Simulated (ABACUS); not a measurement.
A run of ABACUS 3.10.1 is set up as follows.

run_abacus.py

```python
"""ABACUS run from a structure file: ASE reads it, the script writes STRU, KPT and INPUT."""
import re
import subprocess
from ase.io import read
from ase.units import Bohr

atoms = read("SiC.xyz")
atoms = atoms[(-atoms.numbers).argsort(kind="stable")]  # ABACUS lists atoms element by element
pseudo = {'Si': 'Si.upf', 'C': 'C.upf'}
orbital = {}
magmoms = None
kmesh = [8, 8, 8]
params = {
    'suffix': 'SiC',
    'calculation': 'scf',
    'basis_type': 'pw',
    'pseudo_dir': './',
    'symmetry': 1,
    'dft_functional': 'GGA_X_B86_MGC+GGA_C_PBE',
    'ecutwfc': 82,
    'pseudo_rcut': 10,
    'nspin': 1,
    'nbands': 14,
    'ks_solver': 'dav',
    'smearing_method': 'fd',
    'smearing_sigma': 0.00367493,
    'scf_thr': 1e-08,
    'scf_nmax': 100,
    'mixing_type': 'broyden',
    'mixing_beta': 0.7,
    'cal_force': 1,
    'cal_stress': 1,
    'out_chg': 1,
    'kpar': 4,
}

symbols = atoms.get_chemical_symbols()
elements = list(dict.fromkeys(symbols))
lines = ["ATOMIC_SPECIES"] + [f"{e} {atoms.get_masses()[symbols.index(e)]:.4f} {pseudo[e]}" for e in elements]
if orbital:
    lines += ["", "NUMERICAL_ORBITAL"] + [orbital[e] for e in elements]
lines += ["", "LATTICE_CONSTANT", f"{1 / Bohr:.10f}", "", "LATTICE_VECTORS"]
lines += [" ".join(f"{x:.10f}" for x in v) for v in atoms.cell]
lines += ["", "ATOMIC_POSITIONS", "Direct"]
for e in elements:
    lines += ["", e, "0.0", str(symbols.count(e))]
    for i, p in enumerate(atoms.get_scaled_positions(wrap=False)):
        if symbols[i] == e:
            mag = "" if magmoms is None else " mag " + " ".join(str(x) for x in (magmoms[i] if isinstance(magmoms[i], list) else [magmoms[i]]))
            lines.append(" ".join(f"{x:.10f}" for x in p) + " 1 1 1" + mag)
open("STRU", "w").write("\n".join(lines) + "\n")
open("KPT", "w").write("K_POINTS\n0\nGamma\n%d %d %d 0 0 0\n" % tuple(kmesh))
open("INPUT", "w").write("INPUT_PARAMETERS\n" + "".join(f"{k:<20s}{v}\n" for k, v in params.items()))

done = subprocess.run(['mpirun', '-np', '4', 'abacus'])
if done.returncode:
    raise SystemExit(done.returncode)
log = open("OUT.SiC/running_scf.log").read()
print("final energy (eV):", re.findall(r"FINAL_ETOT_IS (\S+)", log))
```

Contents of SiC.xyz:

```xyz
2
Lattice="0.0000000000 2.1790000000 2.1790000000 2.1790000000 0.0000000000 2.1790000000 2.1790000000 2.1790000000 0.0000000000" Properties=species:S:1:pos:R:3 pbc="T T T"
Si     0.0000000000      0.0000000000      0.0000000000
C      3.2685000000      3.2685000000      3.2685000000
```

Potentials or basis: unnamed-code NC PBE, plane waves.

Run with:

```console
$ OMP_NUM_THREADS=1 python run_abacus.py > log
```

**Question.** What does it give for the band gap on the k mesh?

**Answer.** 1.40 eV, indirect (least direct gap 4.58 eV).

**Question.** What does it give for the pressure?

**Answer.** 4.1 GPa.

Caveat: the potentials were made for another functional, which shifts forces and pressure.

**Experimental background.**

“Insight into the structural, elastic and electronic properties of a new orthorhombic 6O-SiC polytype”, 2020, pmc:7200658 quotes, for a bulk crystal of SiC: band gap 2.4 eV (indirect).

Measured gap of SiC: 2.4 eV (indirect; quoted in “Insight into the structural, elastic and electronic properties of a new orthorhombic 6O-SiC polytype”, 2020, pmc:7200658). This calculation gives 1.40 eV (-1.00 eV). The value is that of B86bPBE on a finite k mesh, which can miss the band edges, without temperature or zero-point motion.

Cost: the B86bPBE band structure behind this (2 atoms in its input) took 3.7 s of wall time on 4 MPI ranks of Intel Xeon Platinum 8488C (Sapphire Rapids). The host was shared, so the time is rough.
